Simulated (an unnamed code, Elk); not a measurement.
## Core levels of LaAs

```
La As
1.0
     0.00000    3.06250    3.06250
     3.06250    0.00000    3.06250
     3.06250    3.06250    0.00000
La As
1 1
Cartesian
  0.0000 0.0000 0.0000
  3.0625 3.0625 3.0625
```

Atoms are numbered in the order listed.

Conventional cell: a = 6.125 Å, b = 6.125 Å, c = 6.125 Å, α = 90.00°, β = 90.00°, γ = 90.00°. La (atom 1) has 6 As at 3.06 Å as nearest neighbours. As (atom 2) has 6 La at 3.06 Å as nearest neighbours.

The cell is COD entry 9008656, as deposited and not checked against the literature; nothing was relaxed.

Level of theory: DFT, PBE, all-electron APW+lo, Dirac cores, scalar-relativistic bands (Elk 11.2.3 with local patches).

Numerical set-up: a Γ-centred 9×9×9 k mesh, Fermi–Dirac smearing of 0.0816 eV, R·Kmax = 8 on the mean sphere radius, lmax = 10, no spin polarisation; local orbitals for empty d or f shells were added to the species files; the unnamed code's LAPW agrees with Elk's plain run of this crystal in finding no gap (where the two part, Elk's levels and gaps are left out).

Levels are Kohn–Sham eigenvalues in eV below the Fermi level. Cores are solved by the Dirac equation on point nuclei, without Breit or QED terms; the bands are scalar-relativistic. These are initial-state values: measured binding energies are usually larger (except deep s levels of the heaviest atoms), while splittings and shifts carry over better.

La1 (sphere radius 2.80 bohr, 54.55 e inside): 1s 38712.7, 2s 6154.0, 2p1/2 5803.2, 2p3/2 5390.0, 3s 1310.40, 3p1/2 1162.56, 3p3/2 1082.04, 3d3/2 823.23, 3d5/2 806.00, 4s 258.74, 4p1/2 204.36, 4p3/2 187.24, 4d3/2 98.14, 4d5/2 95.17
As2 (sphere radius 2.40 bohr, 31.60 e inside): 1s 11709.1, 2s 1479.45, 2p1/2 1321.03, 2p3/2 1284.47, 3s 183.57, 3p1/2 130.36, 3p3/2 125.34

Task: What are the spin–orbit splittings of the core shells of As2?

Result: 2p 36.6 eV, 3p 5.0 eV.

Shifts from these values (positive: deeper below the Fermi level) under changes of the run:

```json
{"change": "volume scaled by 0.97", "La1 1s (eV)": "-0.17", "La1 4d5/2 (eV)": "-0.15", "As2 1s (eV)": "-0.02", "As2 3p3/2 (eV)": "-0.01"}
{"change": "functional PBEsol", "La1 1s (eV)": "-17.97", "La1 4d5/2 (eV)": "-0.13", "As2 1s (eV)": "-9.44", "As2 3p3/2 (eV)": "-0.19"}
```

Wall time of the runs with 2 atoms in the input: unnamed code, 9.5 s. They ran on one thread of Arm Neoverse N1 or Arm Neoverse V2 (where recorded). The times give a sense of scale. Some hosts were shared, so the times are rough. The unnamed code was a development build.
